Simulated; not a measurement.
## How far is PAW off for Cs2PtC2?

```
CELL_PARAMETERS angstrom
5.63010 0.00000 0.00000
-2.81505 4.87581 0.00000
0.00000 0.00000 5.22940
ATOMIC_POSITIONS crystal
Cs 0.33333 0.66667 0.26830
Cs 0.66667 0.33333 0.73170
Pt 0.00000 0.00000 0.00000
C 0.00000 0.00000 0.37950
C 0.00000 0.00000 0.62050
```

Atom numbers follow the list: Cs1, Cs2, Pt3, C4, C5.

The cell is COD entry 1526418, as deposited and not checked against the literature; nothing was relaxed.

Spin–orbit coupling is left out, though it moves levels of the heavy atoms by tenths of an eV or more.

Methods: DFT, PBE, PAW with the program's default frozen-core files, scalar-relativistic; DFT, PBE, all-electron LAPW, scalar-relativistic.

For PAW: a Γ-centred 7×7×7 k mesh, Fermi–Dirac smearing of 0.05 eV, cutoff 420 eV, no spin polarisation. LAPW targets a basis error of 1 meV/atom. The runs share mesh, smearing and spin set-up. Plane-wave (PAW) pressures include the program's estimate of the Pulay term.

Stress and pressure are positive in compression.

Levels count from the top of the valence band.

```json
{"quantity": "pressure (GPa)", "PAW": "1.44", "LAPW": "1.43"}
{"quantity": "stress xx (GPa)", "PAW": "1.16", "LAPW": "1.16"}
{"quantity": "stress zz (GPa)", "PAW": "2.01", "LAPW": "?"}
{"quantity": "force on Cs1, z (eV/Å)", "PAW": "0.027", "LAPW": "0.028"}
{"quantity": "force on C4, z (eV/Å)", "PAW": "?", "LAPW": "?"}
{"quantity": "band gap (eV)", "PAW": "1.280", "LAPW": "1.278"}
{"quantity": "highest filled level at K (eV)", "PAW": "-1.523", "LAPW": "-1.531"}
{"quantity": "lowest empty level at K (eV)", "PAW": "2.267", "LAPW": "2.266"}
{"quantity": "highest filled level at Γ (eV)", "PAW": "-1.404", "LAPW": "-1.412"}
{"quantity": "lowest empty level at Γ (eV)", "PAW": "2.364", "LAPW": "2.363"}
{"quantity": "highest filled level at M (eV)", "PAW": "-1.448", "LAPW": "-1.456"}
{"quantity": "lowest empty level at M (eV)", "PAW": "2.036", "LAPW": "2.035"}
```

Give the missing entry: row "force on C4, z (eV/Å)", column "PAW".

-0.850.

What belongs in the row "force on C4, z (eV/Å)", column "LAPW"?

-0.834.

Give the missing entry: row "stress zz (GPa)", column "LAPW".

1.96.

Cost: of two timed runs behind this (inputs of 5 atoms), the shorter needed 70 s of wall time and the longer 12 min, on 2 threads of Intel Xeon Platinum 8259CL (Skylake/Cascade Lake). Launch command: `dft run input.yaml --threads 2 --pin off --max-ram 6144MiB --backend cpu --events-out ev --progress --plain --runs-dir out`. The hosts were shared, and the program was a development build.
